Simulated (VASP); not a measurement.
Input of a VASP 6.6.1 run:

Contents of INCAR:

```
ALGO = Fast ; EDIFF = 1E-7
ENCUT = 520 ; GGA = PS
ISIF = 2 ; ISMEAR = 0
LASPH = T ; LCHARG = F
LREAL = F ; LWAVE = F
NELM = 60 ; PREC = Accurate
SIGMA = 0.02
```

Contents of KPOINTS:

```
k-points
0
Gamma
  4 4 4
```

File POSCAR:

```
Si2N2O
1.0
    4.4640200000     -2.7596800000      0.0000000000
    4.4640200000      2.7596800000      0.0000000000
    0.0000000000      0.0000000000      4.8669700000
Si N O
4 4 2
Direct
    0.0260900000      0.3274600000      0.2710200000
    0.9739100000      0.6725400000      0.7710200000
    0.3274600000      0.0260900000      0.7710200000
    0.6725400000      0.9739100000      0.2710200000
    0.0944900000      0.3425100000      0.6160400000
    0.9055100000      0.6574900000      0.1160400000
    0.3425100000      0.0944900000      0.1160400000
    0.6574900000      0.9055100000      0.6160400000
    0.7890900000      0.2109100000      0.2186000000
    0.2109100000      0.7890900000      0.7186000000
```

The input KPOINTS_OPT:

```
path GXSRAZGYX1A1TY,ZT
15
line-mode
reciprocal
 0.0000000000  0.0000000000  0.0000000000  G
 0.3455443912 -0.3455443912  0.0000000000  X

 0.3455443912 -0.3455443912  0.0000000000  X
 0.0000000000 -0.5000000000  0.0000000000  S

 0.0000000000 -0.5000000000  0.0000000000  S
 0.0000000000 -0.5000000000 -0.5000000000  R

 0.0000000000 -0.5000000000 -0.5000000000  R
 0.3455443912 -0.3455443912 -0.5000000000  A

 0.3455443912 -0.3455443912 -0.5000000000  A
 0.0000000000  0.0000000000 -0.5000000000  Z

 0.0000000000  0.0000000000 -0.5000000000  Z
 0.0000000000  0.0000000000  0.0000000000  G

 0.0000000000  0.0000000000  0.0000000000  G
-0.5000000000 -0.5000000000  0.0000000000  Y

-0.5000000000 -0.5000000000  0.0000000000  Y
-0.3455443912 -0.6544556088  0.0000000000  X1

-0.3455443912 -0.6544556088  0.0000000000  X1
-0.3455443912 -0.6544556088 -0.5000000000  A1

-0.3455443912 -0.6544556088 -0.5000000000  A1
-0.5000000000 -0.5000000000 -0.5000000000  T

-0.5000000000 -0.5000000000 -0.5000000000  T
-0.5000000000 -0.5000000000  0.0000000000  Y

 0.0000000000  0.0000000000 -0.5000000000  Z
-0.5000000000 -0.5000000000 -0.5000000000  T
```

Potentials or basis: VASP PAW PBE potentials, release 64 (Si, N, O).

Launch:

```bash
$ cat potpaw_PBE.64/Si/POTCAR potpaw_PBE.64/N/POTCAR potpaw_PBE.64/O/POTCAR > POTCAR
$ mpirun -np 1 vasp_std > vasp.out
```

Question: What does it give for the largest force?

Answer: 0.007 eV/Å.

Question: Estimate the pressure.

Answer: 0.1 GPa.

Question: Estimate the band gap on the k mesh.

Answer: 4.94 eV, direct.

Levels at the corners of the path, in eV from the valence-band top:
```tsv
point	band 20	band 21	band 22	band 23	band 24	band 25	band 26	band 27	band 28	band 29
Γ	-1.72	-1.70	-1.07	-0.86	0.00	4.94	6.33	6.38	7.17	7.81
X	-2.20	-2.09	-1.10	-0.70	-0.54	6.43	6.77	7.12	7.31	8.00
X	-2.20	-2.09	-1.10	-0.70	-0.54	6.43	6.77	7.12	7.31	8.00
S	-2.29	-1.85	-1.31	-0.72	-0.42	6.74	6.76	6.90	6.96	7.99
S	-2.29	-1.85	-1.31	-0.72	-0.42	6.74	6.76	6.90	6.96	7.99
R	-2.35	-1.48	-1.48	-0.69	-0.69	6.75	6.75	6.85	6.85	7.38
R	-2.35	-1.48	-1.48	-0.69	-0.69	6.75	6.75	6.85	6.85	7.38
A	-2.24	-1.32	-1.32	-1.04	-1.04	6.50	6.50	6.96	6.96	7.38
A	-2.24	-1.32	-1.32	-1.04	-1.04	6.50	6.50	6.96	6.96	7.38
Z	-1.94	-1.46	-1.46	-0.23	-0.23	5.70	5.70	6.27	6.27	7.17
Z	-1.94	-1.46	-1.46	-0.23	-0.23	5.70	5.70	6.27	6.27	7.17
Γ	-1.72	-1.70	-1.07	-0.86	0.00	4.94	6.33	6.38	7.17	7.81
Γ	-1.72	-1.70	-1.07	-0.86	0.00	4.94	6.33	6.38	7.17	7.81
Y	-2.40	-2.20	-0.98	-0.48	-0.26	6.24	6.54	6.96	7.30	7.35
Y	-2.40	-2.20	-0.98	-0.48	-0.26	6.24	6.54	6.96	7.30	7.35
X1	-2.20	-2.09	-1.10	-0.70	-0.54	6.43	6.77	7.12	7.31	8.01
X1	-2.20	-2.09	-1.10	-0.70	-0.54	6.43	6.77	7.12	7.31	8.00
A1	-2.24	-1.32	-1.32	-1.04	-1.04	6.50	6.50	6.96	6.96	7.38
A1	-2.24	-1.32	-1.32	-1.04	-1.04	6.50	6.50	6.96	6.96	7.38
T	-2.32	-1.59	-1.59	-0.64	-0.64	5.95	5.95	6.88	6.88	7.75
T	-2.32	-1.59	-1.59	-0.64	-0.64	5.95	5.95	6.88	6.88	7.75
Y	-2.40	-2.20	-0.98	-0.48	-0.26	6.24	6.54	6.96	7.30	7.35
Z	-1.94	-1.46	-1.46	-0.23	-0.23	5.70	5.70	6.27	6.27	7.17
T	-2.32	-1.59	-1.59	-0.64	-0.64	5.95	5.95	6.88	6.88	7.76
```

Caveat: the PAW data sets were made with another functional, which shifts forces and pressure a little. As with any semilocal functional, this PBEsol gap is likely too small.

Run time: the PBEsol band structure behind this (10 atoms in its input) took 4.5 min (wall time) on one MPI rank of AMD EPYC 9R45 (Zen 5). The host was shared with other jobs.
